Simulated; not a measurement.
Ir under changes of volume

One of the cells (14.059 Å³/atom); the others are scaled copies at fixed shape and fractional positions:

```xyz
1
Lattice="0.0000 1.9156 1.9156 1.9156 0.0000 1.9156 1.9156 1.9156 0.0000" Properties=species:S:1:pos:R:3 pbc="T T T"
Ir    0.0000    0.0000    0.0000
```

| Property | Result |
| --- | --- |
| Program | unnamed code |
| Functional | r2SCAN |
| Potentials or basis | all-electron LAPW, scalar-relativistic |
| Cutoff | 284 eV (chosen from the basis error) |
| Basis error allowed | 0.001 eV/atom |
| k mesh | 12 × 12 × 12 |
| Occupations | fermi-dirac, width 0.05 eV |
| Spin | no spin polarisation |

```csv
volume (Å³/atom),energy over the lowest point (meV/atom),pressure (GPa)
13.215,89.89,32.3
13.496,42.90,21.6
13.778,?,?
14.059,0.00,3.7
14.340,0.35,-3.8
14.621,13.06,-10.4
14.902,36.73,-16.3
```

Task: What does the run at 13.778 Å³/atom give?

Result: Energy over the lowest point 13.60 meV/atom; pressure 12.1 GPa.

Worked out: A Birch-Murnaghan fit of order 3 (a polynomial in V^(-2/3)) to the other rows has its minimum at 14.19 Å³/atom with B0 = V·E''(V) = 378 GPa and B' = 5.0. It gives 13.54 meV/atom at 13.778 Å³/atom, against the run's 13.60, and -dE/dV = 12.0 GPa, against 12.1.

Energies are extrapolated to zero smearing.

Time and hardware: 7 timed runs behind this (r2SCAN single point) needed 5.4 to 6.4 s of wall time each (median 5.6 s), on one thread of Intel Xeon 6975P-C (Granite Rapids). Launch command: `dft run input.yaml --threads 1 --pin off --max-ram 3072MiB --backend cpu --events-out ev --progress --plain --runs-dir out`. The hosts were shared with other jobs. The program was a development build.
